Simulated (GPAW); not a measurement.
# Te (R-3m) in GPAW: a series of runs

Aim: see how the results for Te move with the level of theory and the settings. Levels: PBE, PBEsol. Tasks: relaxation of cell and atoms.

All numbers are computed with GPAW 26.7.0; they aren't measurements. Logs are shortened: lines on timing, memory, paths and dates and some standing lists are left out, and cuts for length are marked. The log counts tension as positive stress, the text compression.

## (1) Starting point

Symmetry: R-3m, No. 166, trigonal system. The conventional cell has a = 4.612 Å, b = 4.612 Å, c = 5.073 Å, α = 90.00°, β = 90.00°, γ = 120.00°. Te (site symmetry -3m) has 6 Te at 3.15 Å as nearest neighbours.

This isn't the form of Te at room conditions, which is trigonal, of chains.

## (2) Relaxation of cell and atoms, PBE

File run.py:

```python
from ase.filters import FrechetCellFilter
from ase.io import read, write
from ase.optimize import BFGS
from gpaw import GPAW, PW

atoms = read('Te.xyz')

calc = GPAW(mode=PW(600),
            xc='PBE',
            kpts={'size': (9, 9, 9), 'gamma': True},
            occupations={'name': 'fermi-dirac', 'width': 0.05},
            nbands=9,
            convergence={'density': 1e-05, 'forces': 0.0001},
            maxiter=150,
            txt='gpaw.txt')
atoms.calc = calc
opt = BFGS(FrechetCellFilter(atoms), trajectory='relax.traj', logfile='-')
done = opt.run(fmax=0.02, steps=60)
calc.write('gs.gpw')
write('result.traj', atoms)
print('Converged:', done)
print('Cell:', atoms.cell.cellpar().round(4))
print('Volume:', round(atoms.get_volume(), 4))
print(atoms.get_scaled_positions().round(5))
```

File Te.xyz:

```xyz
1
Lattice="2.3059043427 1.3313144930 1.6909537039 -2.3059043427 1.3313144930 1.6909537039 0.0000000000 -2.6626289860 1.6909537039" Properties=species:S:1:pos:R:3 pbc="T T T"
Te     0.0000000000      0.0000000000      2.5364305558
```

Potentials or basis: GPAW PAW data sets (gpaw-data 1.2.1), pw.

On the command line:

```
> OMP_NUM_THREADS=1 python run.py
```

gpaw.txt:

```text
__  _  _
 | _ |_)|_||  |
 |__||  | ||/\| - 26.7.0

Input parameters:
  mode=PW(ecut=600.0),
  convergence={'density': 1e-05, 'forces': 0.0001},
  kpts=MonkhorstPack(size=(9, 9, 9), gamma=True),
  maxiter=150,
  nbands=9,
  occupations=Occupations(name='fermi-dirac', width=0.05),
  xc=XC(name='PBE')

Diagonalizing LCAO Hamiltonian
Converting LCAO to pw mode

       Te

Atoms  # Å, Bohr magnetons
|   | symbol |        x |        y |        z |    initial magnetic moments |
|---|--------|----------|----------|----------|-----------------------------|
| 0 |     Te | 0.000000 | 0.000000 | 2.536431 | ( 0.0000,  0.0000,  0.0000) |
[... 381 lines left out ...]
Stress tensor  # eV/Ang^3
|         x |         y |         z |
|-----------|-----------|-----------|
| -0.006203 |  0.000000 |  0.000000 |
|  0.000000 | -0.006203 | -0.000000 |
|  0.000000 |  0.000000 | -0.008732 |

Forces  # eV/Ang
|        x |       y |        z |
|----------|---------|----------|
| -0.00000 | 0.00000 | -0.00000 |  # Te   0

Interpolating wave functions to new cell

       Te

Atoms  # Å, Bohr magnetons
|   | symbol |         x |        y |        z |    initial magnetic moments |
|---|--------|-----------|----------|----------|-----------------------------|
| 0 |     Te | -0.000000 | 0.000000 | 2.574558 | ( 0.0000,  0.0000,  0.0000) |

Unit cell  # Å
| periodic |         x |         y |        z |  lengths |    angles |
|----------|-----------|-----------|----------|----------|-----------|
|      yes |  2.333820 |  1.347432 | 1.716372 | 3.195031 | 93.848783 |
|      yes | -2.333820 |  1.347432 | 1.716372 | 3.195031 | 93.848783 |
|      yes |  0.000000 | -2.694863 | 1.716372 | 3.195031 | 93.848783 |
[... 170 lines left out ...]
No gap
No difference between direct/indirect transitions

Stress tensor  # eV/Ang^3
|        x |        y |         z |
|----------|----------|-----------|
| 0.001102 | 0.000000 | -0.000000 |
| 0.000000 | 0.001102 |  0.000000 |
| 0.000000 | 0.000000 | -0.002965 |

Forces  # eV/Ang
|       x |       y |        z |
|---------|---------|----------|
| 0.00000 | 0.00000 | -0.00000 |  # Te   0

Interpolating wave functions to new cell

       Te

Atoms  # Å, Bohr magnetons
|   | symbol |        x |         y |        z |    initial magnetic moments |
|---|--------|----------|-----------|----------|-----------------------------|
| 0 |     Te | 0.000000 | -0.000000 | 2.580215 | ( 0.0000,  0.0000,  0.0000) |

Unit cell  # Å
| periodic |         x |         y |        z |  lengths |    angles |
|----------|-----------|-----------|----------|----------|-----------|
|      yes |  2.333776 |  1.347406 | 1.720143 | 3.197016 | 93.770422 |
|      yes | -2.333776 |  1.347406 | 1.720143 | 3.197016 | 93.770422 |
|      yes |  0.000000 | -2.694813 | 1.720143 | 3.197016 | 93.770422 |
[... 172 lines left out ...]
Stress tensor  # eV/Ang^3
|         x |         y |         z |
|-----------|-----------|-----------|
|  0.001697 | -0.000000 |  0.000000 |
| -0.000000 |  0.001697 |  0.000000 |
|  0.000000 |  0.000000 | -0.002441 |

Forces  # eV/Ang
|        x |       y |       z |
|----------|---------|---------|
| -0.00000 | 0.00000 | 0.00000 |  # Te   0

Interpolating wave functions to new cell

       Te

Atoms  # Å, Bohr magnetons
|   | symbol |         x |         y |        z |    initial magnetic moments |
|---|--------|-----------|-----------|----------|-----------------------------|
| 0 |     Te | -0.000000 | -0.000000 | 2.627283 | ( 0.0000,  0.0000,  0.0000) |

Unit cell  # Å
| periodic |         x |         y |        z |  lengths |    angles |
|----------|-----------|-----------|----------|----------|-----------|
|      yes |  2.326122 |  1.342987 | 1.751522 | 3.206600 | 93.007053 |
|      yes | -2.326122 |  1.342987 | 1.751522 | 3.206600 | 93.007053 |
|      yes |  0.000000 | -2.685974 | 1.751522 | 3.206600 | 93.007053 |
[... 173 lines left out ...]
Stress tensor  # eV/Ang^3
|         x |         y |         z |
|-----------|-----------|-----------|
|  0.004221 | -0.000000 | -0.000000 |
| -0.000000 |  0.004221 |  0.000000 |
| -0.000000 |  0.000000 |  0.000629 |

Forces  # eV/Ang
|        x |       y |       z |
|----------|---------|---------|
| -0.00000 | 0.00000 | 0.00000 |  # Te   0

Interpolating wave functions to new cell

       Te
[... 182 lines left out ...]
No gap
No difference between direct/indirect transitions

Stress tensor  # eV/Ang^3
|         x |        y |         z |
|-----------|----------|-----------|
|  0.004271 | 0.000000 | -0.000000 |
|  0.000000 | 0.004271 |  0.000000 |
| -0.000000 | 0.000000 |  0.002195 |

Forces  # eV/Ang
|       x |       y |       z |
|---------|---------|---------|
| 0.00000 | 0.00000 | 0.00000 |  # Te   0
[... 186 lines left out ...]
No gap
No difference between direct/indirect transitions

Stress tensor  # eV/Ang^3
|         x |        y |         z |
|-----------|----------|-----------|
|  0.002144 | 0.000000 | -0.000000 |
|  0.000000 | 0.002144 | -0.000000 |
| -0.000000 | 0.000000 |  0.001607 |

Forces  # eV/Ang
|       x |       y |       z |
|---------|---------|---------|
| 0.00000 | 0.00000 | 0.00000 |  # Te   0
[... 186 lines left out ...]
No gap
No difference between direct/indirect transitions

Stress tensor  # eV/Ang^3
|        x |        y |         z |
|----------|----------|-----------|
| 0.000134 | 0.000000 | -0.000000 |
| 0.000000 | 0.000134 |  0.000000 |
| 0.000000 | 0.000000 |  0.000099 |

Forces  # eV/Ang
|       x |       y |       z |
|---------|---------|---------|
| 0.00000 | 0.00000 | 0.00000 |  # Te   0

# Writing to gs.gpw (mode='')
```

stdout:

```text
Step          Energy          fmax
BFGS:    0       -3.153892        0.440780
BFGS:    1       -3.159745        0.276935
BFGS:    2       -3.162358        0.096016
BFGS:    3       -3.162556        0.079235
BFGS:    4       -3.163798        0.138581
BFGS:    5       -3.164624        0.140721
BFGS:    6       -3.165447        0.070344
BFGS:    7       -3.165657        0.004363
Converged: True
Cell: [ 3.1966  3.1966  3.1966 91.547  91.547  91.547 ]
Volume: 32.6265
[[0.5 0.5 0.5]]
```

Wall time 66 s (1 thread of Arm Neoverse V2, shared host); peak memory 0.24 GiB.

Results:

```yaml
Free_energy: -3.1657 eV
Relaxed_volume: 32.63 Å³/atom
Relaxed_cell: a = 3.197 Å, b = 3.197 Å, c = 3.197 Å, α = 91.55°, β = 91.55°, γ = 91.55°
Space_group_after_relaxing_to_0.05_Å: R-3m (No. 166)
Energy_gained_by_relaxing: 11.7 meV/atom
Ionic_steps: 8
Pressure_after_relaxing: 0.0 GPa
Band_gap_on_the_k_mesh: none (metal or under the smearing width)
```

The path:
| step | energy change (eV) | largest force (eV/Å) | pressure (GPa) | volume (Å³) |
| --- | --- | --- | --- | --- |
| 1 | 0.0000 | 0.0000 | 2.17 | 31.15 |
| 2 | -0.0059 | 0.0000 | 1.13 | 31.71 |
| 3 | -0.0085 | 0.0000 | 0.04 | 32.38 |
| 4 | -0.0087 | 0.0000 | -0.05 | 32.45 |
| 5 | -0.0102 | 0.0000 | -0.48 | 32.83 |
| 6 | -0.0110 | 0.0000 | -0.57 | 32.95 |
| 7 | -0.0116 | 0.0000 | -0.31 | 32.81 |
| 8 | -0.0117 | 0.0000 | -0.02 | 32.63 |

Final structure:
```
CELL_PARAMETERS angstrom
2.29063 1.32249 1.79503
-2.29063 1.32249 1.79503
0.00000 -2.64499 1.79503
ATOMIC_POSITIONS crystal
Te 0.50000 0.50000 0.50000
```

Caveat: the real-space grid changes only in steps as the cell moves. Spin-orbit coupling is left out, which matters for the levels of Te.

## (3) Relaxation of cell and atoms, PBEsol

Edit run.py of step 2 so:

```diff
@@ -1,10 +1,18 @@
+from ase import Atoms
 from ase.filters import FrechetCellFilter
-from ase.io import read, write
+from ase.io import write
 from ase.optimize import BFGS
-from gpaw import GPAW, PW
+from gpaw import GPAW, PW, setup_paths
 
-atoms = read('Te.xyz')
+setup_paths.insert(0, '.')
+
+atoms = Atoms(['Te'],
+              cell=[[2.3059043427, 1.331314493, 1.6909537039],
+                    [-2.3059043427, 1.331314493, 1.6909537039],
+                    [0.0, -2.662628986, 1.6909537039]],
+              scaled_positions=[[0.5, 0.5, 0.5]],
+              pbc=True)
 
 calc = GPAW(mode=PW(600),
-            xc='PBE',
+            xc='PBEsol',
             kpts={'size': (9, 9, 9), 'gamma': True},
```

Potentials or basis: PAW data sets generated in the run's folder for this functional, pw.

On the command line:

```
> gpaw-setup -f PBEsol Te
> OMP_NUM_THREADS=1 python run.py
```

gpaw.txt:

```text
__  _  _
 | _ |_)|_||  |
 |__||  | ||/\| - 26.7.0

Input parameters:
  mode=PW(ecut=600.0),
  convergence={'density': 1e-05, 'forces': 0.0001},
  kpts=MonkhorstPack(size=(9, 9, 9), gamma=True),
  maxiter=150,
  nbands=9,
  occupations=Occupations(name='fermi-dirac', width=0.05),
  xc=XC(name='PBEsol')

Diagonalizing LCAO Hamiltonian
Converting LCAO to pw mode

       Te

Atoms  # Å, Bohr magnetons
|   | symbol |        x |        y |        z |    initial magnetic moments |
|---|--------|----------|----------|----------|-----------------------------|
| 0 |     Te | 0.000000 | 0.000000 | 2.536431 | ( 0.0000,  0.0000,  0.0000) |

Unit cell  # Å
| periodic |         x |         y |        z |  lengths |    angles |
|----------|-----------|-----------|----------|----------|-----------|
|      yes |  2.305904 |  1.331314 | 1.690954 | 3.154190 | 93.950761 |
|      yes | -2.305904 |  1.331314 | 1.690954 | 3.154190 | 93.950761 |
|      yes |  0.000000 | -2.662629 | 1.690954 | 3.154190 | 93.950761 |
[... 170 lines left out ...]
No gap
No difference between direct/indirect transitions

Stress tensor  # eV/Ang^3
|        x |        y |        z |
|----------|----------|----------|
| 0.003941 | 0.000000 | 0.000000 |
| 0.000000 | 0.003941 | 0.000000 |
| 0.000000 | 0.000000 | 0.002398 |

Forces  # eV/Ang
|       x |       y |        z |
|---------|---------|----------|
| 0.00000 | 0.00000 | -0.00000 |  # Te   0

Interpolating wave functions to new cell

       Te

Atoms  # Å, Bohr magnetons
|   | symbol |         x |        y |        z |    initial magnetic moments |
|---|--------|-----------|----------|----------|-----------------------------|
| 0 |     Te | -0.000000 | 0.000000 | 2.533725 | ( 0.0000,  0.0000,  0.0000) |

Unit cell  # Å
| periodic |         x |         y |        z |  lengths |    angles |
|----------|-----------|-----------|----------|----------|-----------|
|      yes |  2.301864 |  1.328982 | 1.689150 | 3.149286 | 93.926537 |
|      yes | -2.301864 |  1.328982 | 1.689150 | 3.149286 | 93.926537 |
|      yes |  0.000000 | -2.657964 | 1.689150 | 3.149286 | 93.926537 |
[... 169 lines left out ...]
No gap
No difference between direct/indirect transitions

Stress tensor  # eV/Ang^3
|        x |         y |         z |
|----------|-----------|-----------|
| 0.002151 |  0.000000 | -0.000000 |
| 0.000000 |  0.002151 | -0.000000 |
| 0.000000 | -0.000000 |  0.001042 |

Forces  # eV/Ang
|       x |       y |        z |
|---------|---------|----------|
| 0.00000 | 0.00000 | -0.00000 |  # Te   0

Interpolating wave functions to new cell

       Te

Atoms  # Å, Bohr magnetons
|   | symbol |        x |        y |        z |    initial magnetic moments |
|---|--------|----------|----------|----------|-----------------------------|
| 0 |     Te | 0.000000 | 0.000000 | 2.531242 | ( 0.0000,  0.0000,  0.0000) |

Unit cell  # Å
| periodic |         x |         y |        z |  lengths |    angles |
|----------|-----------|-----------|----------|----------|-----------|
|      yes |  2.297215 |  1.326298 | 1.687494 | 3.143867 | 93.889763 |
|      yes | -2.297215 |  1.326298 | 1.687494 | 3.143867 | 93.889763 |
|      yes |  0.000000 | -2.652596 | 1.687494 | 3.143867 | 93.889763 |
[... 169 lines left out ...]
No gap
No difference between direct/indirect transitions

Stress tensor  # eV/Ang^3
|         x |         y |         z |
|-----------|-----------|-----------|
|  0.000124 | -0.000000 | -0.000000 |
|  0.000000 |  0.000124 | -0.000000 |
| -0.000000 | -0.000000 | -0.000503 |

Forces  # eV/Ang
|       x |       y |        z |
|---------|---------|----------|
| 0.00000 | 0.00000 | -0.00000 |  # Te   0

# Writing to gs.gpw (mode='')
```

Wall time 28 s (1 thread of Arm Neoverse V2, shared host); peak memory 0.19 GiB.

Results:

```
Free energy                            : -3.5698 eV
Relaxed volume                         : 30.85 Å³/atom
Relaxed cell                           : a = 3.144 Å, b = 3.144 Å, c = 3.144 Å, α = 93.89°, β = 93.89°, γ = 93.89°
Space group after relaxing (to 0.05 Å) : R-3m (No. 166)
Energy gained by relaxing              : 0.5 meV/atom
Ionic steps                            : 3
Pressure after relaxing                : 0.0 GPa
Band gap on the k mesh                 : none (metal or under the smearing width)
```

Step by step:
| step | energy change (eV) | largest force (eV/Å) | pressure (GPa) | volume (Å³) |
| --- | --- | --- | --- | --- |
| 1 | 0.0000 | 0.0000 | -0.55 | 31.15 |
| 2 | -0.0004 | 0.0000 | -0.29 | 31.00 |
| 3 | -0.0005 | 0.0000 | 0.01 | 30.85 |

Final structure:
```
CELL_PARAMETERS angstrom
2.29722 1.32630 1.68749
-2.29722 1.32630 1.68749
0.00000 -2.65260 1.68749
ATOMIC_POSITIONS crystal
Te 0.50000 0.50000 0.50000
```

Caveat: the real-space grid changes only in steps as the cell moves. Spin-orbit coupling is left out, which matters for the levels of Te.
